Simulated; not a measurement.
WCl6: Cl-35 NMR of the central transition

Cell: a COD entry whose atoms were relaxed with PBE, the cell held.

```cif
data_WCl6
_symmetry_space_group_name_H-M 'R-3:H'
_symmetry_Int_Tables_number 148
_cell_length_a 6.0880
_cell_length_b 6.0880
_cell_length_c 16.6800
_cell_angle_alpha 90.000
_cell_angle_beta 90.000
_cell_angle_gamma 120.000
loop_
_atom_site_label
_atom_site_type_symbol
_atom_site_symmetry_multiplicity
_atom_site_Wyckoff_symbol
_atom_site_fract_x
_atom_site_fract_y
_atom_site_fract_z
W W 3 a 0.0000 0.0000 0.0000
Cl Cl 18 f 0.6429 0.9737 0.5871
```

One atom of each set is listed; the run and its k-mesh use a cell of 7 atoms with edges of 6.58, 6.58, 6.58 Å.

All values are calculated (DFT, PBE, plane waves and PAW, scalar-relativistic, 420 eV cutoff, Γ-centred 6×6×6 k-points, Fermi–Dirac smearing 0.02 eV), not measured.

Cl-35 has I = 3/2 and Q = -81.12 mb (Pyykkö 2018); at 11.7 T its Larmor frequency is ν₀ = 48.9 MHz. Only the quadrupole interaction is simulated: positions count from each site's isotropic chemical shift, and shift anisotropy, dipolar and J coupling are left out.

Simulated pattern of one Cl site (static powder, Gaussian broadening 50 kHz):

```tsv
offset (kHz)	height
-720.3	0
-683.3	11
-646.3	57
-609.3	100
-572.3	96
-535.3	70
-498.3	57
-461.3	51
-424.3	46
-387.3	43
-350.3	41
-313.3	39
-276.3	38
-239.3	37
-202.3	36
-165.2	35
-128.2	35
-91.2	35
-54.2	35
-17.2	33
19.8	29
56.8	28
93.8	30
130.8	31
167.8	34
204.8	37
241.8	43
278.8	54
315.8	80
352.8	69
389.8	14
426.8	0
```

Q: Which |C_Q| and η does the pattern imply?

A: The pattern spans 1021 kHz before broadening and its centre of gravity is at -188 kHz, which fixes P_Q; the places of the horns and steps fix η. That gives P_Q = 19.1 MHz, |C_Q| = 19.1 MHz and η = 0.05. The sign of C_Q can't be read from the pattern.

At Cl V_zz points along its bond to W (within 1°).

With ν_Q/ν₀ up to 0.20, terms beyond second order are no longer negligible.

Without spin–orbit coupling the gradients at and beside W can be off by some per cent, at some sites by more.

The relaxation (6 steps) took 54 s of wall time (54 s of CPU time) and 0.56 GiB at its peak, on 1 thread of Arm Neoverse V2 (aarch64; 8 cores open to the job, memory cap 3.0 GiB, no GPU), a shared host with a load of 0.6 a core.
